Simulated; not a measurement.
ZrGeSe:

```
CELL_PARAMETERS angstrom
3.69000 0.00000 0.00000
0.00000 3.69000 0.00000
0.00000 0.00000 8.24000
ATOMIC_POSITIONS crystal
Zr 0.50000 0.00000 0.73200
Zr 0.00000 0.50000 0.26800
Se 0.50000 0.00000 0.38200
Se 0.00000 0.50000 0.61800
Ge 0.50000 0.50000 0.00000
Ge 0.00000 0.00000 0.00000
```

Base run:

| Property | Result |
| --- | --- |
| Program | unnamed code |
| Functional | r2SCAN |
| Potentials or basis | built-in PAW |
| Cutoff | 500 eV |
| Density cutoff | 2000 eV |
| k mesh | 5 × 5 × 3 |
| Occupations | fermi-dirac, width 0.05 eV |
| Spin | no spin polarisation |

Its results: band gap on the k mesh none (metal or under the smearing width); pressure 3.6 GPa; largest force 0.484 eV/Å.

Q: The run is repeated on the same cell with these changes: functional from r2SCAN to PBEsol; cutoff from 500 eV to 420 eV; density cutoff from 2000 eV to 1680 eV; k mesh from 5 × 5 × 3 to 7 × 7 × 4. What comes out?

A: Band gap on the k mesh none (metal or under the smearing width); pressure -0.4 GPa; largest force 0.437 eV/Å.

Several settings changed at once, so the effect can't be laid on one alone.

Caveats: the PAW data sets come from PBE, with cores solved anew for the run's functional, which leaves a small shift of forces and pressure.

Not every run made on this cell is shown here.

Wall-clock times with 6 atoms in the input: r2SCAN band structure, 20 s on 2 threads of Intel Xeon Platinum 8259CL (Skylake/Cascade Lake); PBEsol band structure, 27 s on 2 threads of Arm Neoverse V2. Each time covers all that its run computed. The hosts were shared, and the program was a development build.
